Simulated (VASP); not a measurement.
GaAs: single point with PBE

The system is GaAs.

```
As Ga
1.0
     3.99359    0.00000    0.00000
    -1.99680    3.45855    0.00000
     0.00000    0.00000    6.58611
As Ga
2 2
Cartesian
  1.9968 1.1529 5.7564
  0.0000 2.3057 2.4633
  1.9968 1.1529 3.2929
  0.0000 2.3057 6.5860
```

Measurements of this composition are mostly on another form, of space group No. 216.

| Item | Value |
| --- | --- |
| Program | VASP 6.6.1 |
| Task | single point |
| Functional | PBE |
| Potentials or basis | VASP PAW PBE potentials, release 64 (As, Ga_d) |
| Cutoff | 520 eV |
| k mesh | 8 × 8 × 4 |
| Occupations | gaussian, width 0.019 eV |
| Spin | no spin polarisation |
| Further INCAR settings | ALGO = Fast; EDIFF = 1e-06; NBANDS = 26 |

```json
{"Pressure": "2.9 GPa", "Largest force": "0.015 eV/Å", "Band gap on the k mesh": "0.47 eV, direct"}
```

Forces in eV/Å, atoms in the order of the input:
```
As   0.000  0.000 -0.015
As   0.000  0.000 -0.015
Ga   0.000  0.000  0.015
Ga   0.000  0.000  0.015
```

Stress tensor (GPa, compression positive):
```
2.98 0.00 0.00
0.00 2.98 0.00
0.00 0.00 2.87
```

Levels at points of the mesh, in eV from the valence-band top:
```csv
k point,band 16,band 17,band 18,band 19,band 20,band 21
"(0.00, 0.00, 0.00)",-0.18,0.00,0.00,0.47,0.71,3.48
"(0.50, 0.00, 0.00)",-2.72,-2.42,-1.22,1.32,2.29,3.79
"(0.00, 0.00, 0.50)",-0.71,-0.71,-0.71,1.43,1.43,4.29
"(0.50, 0.00, 0.50)",-2.21,-2.09,-2.09,1.28,1.28,2.91
```

Run time: 64 s on 1 thread of Intel(R) Xeon(R) Platinum 8488C (Sapphire Rapids), with other jobs on the host, peak memory 0.22 GiB.

A k mesh can miss the band edges. A hybrid or GW would open this gap; PBE tends to underestimate it.
